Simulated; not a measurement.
# TeRh: frozen-core PAW against all-electron methods

```
CELL_PARAMETERS angstrom
3.99000 0.00000 0.00000
-1.99500 3.45544 0.00000
0.00000 0.00000 5.66000
ATOMIC_POSITIONS crystal
Te 0.33333 0.66667 0.25000
Te 0.66667 0.33333 0.75000
Rh 0.00000 0.00000 0.00000
Rh 0.00000 0.00000 0.50000
```

Atom numbers follow the list: Te1, Te2, Rh3, Rh4.

The cell is COD entry 9008916, as deposited and not checked against the literature; nothing was relaxed.

Spin–orbit coupling is left out, though it moves levels of the heavy atoms by tenths of an eV or more.

Levels of theory: DFT, PBEsol, PAW with the program's default frozen-core files, scalar-relativistic; DFT, PBEsol, all-electron LAPW, scalar-relativistic.

For PAW: a Γ-centred 10×10×6 k mesh, Fermi–Dirac smearing of 0.05 eV, cutoff 420 eV, no spin polarisation; the PAW files were made with PBE, and the program remakes their frozen cores for this functional. LAPW targets a basis error of 1 meV/atom. The runs share mesh, smearing and spin set-up. Plane-wave (PAW) pressures include the program's estimate of the Pulay term.

Stress and pressure are positive in compression.

Levels count from the Fermi level.

PAW results:

| quantity | PAW |
| --- | --- |
| pressure (GPa) | -0.22 |
| stress xx (GPa) | 0.52 |
| stress zz (GPa) | -1.69 |
| highest filled level at L (eV) | -1.825 |
| lowest empty level at L (eV) | 0.278 |
| highest filled level at A (eV) | -1.365 |
| lowest empty level at A (eV) | 1.726 |
| highest filled level at H (eV) | -1.066 |
| lowest empty level at H (eV) | 2.966 |

Task: What does full-potential LAPW give for the same quantities?

Result: 
```
                      quantity    LAPW
                pressure (GPa)   -0.21
               stress xx (GPa)    0.53
               stress zz (GPa)   -1.69
highest filled level at L (eV)  -1.825
  lowest empty level at L (eV)   0.278
highest filled level at A (eV)  -1.366
  lowest empty level at A (eV)   1.726
highest filled level at H (eV)  -1.065
  lowest empty level at H (eV)   2.969
```

Time and hardware: of two timed runs behind this (inputs of 4 atoms), the shorter took 20 s of wall time and the longer 34 s, on one thread of AMD EPYC 9R45 (Zen 5). Launch command: `dft run input.yaml --threads 1 --pin off --max-ram 4096MiB --backend cpu --events-out ev --progress --plain --runs-dir out`. The hosts were shared with other jobs. The program was a development build.
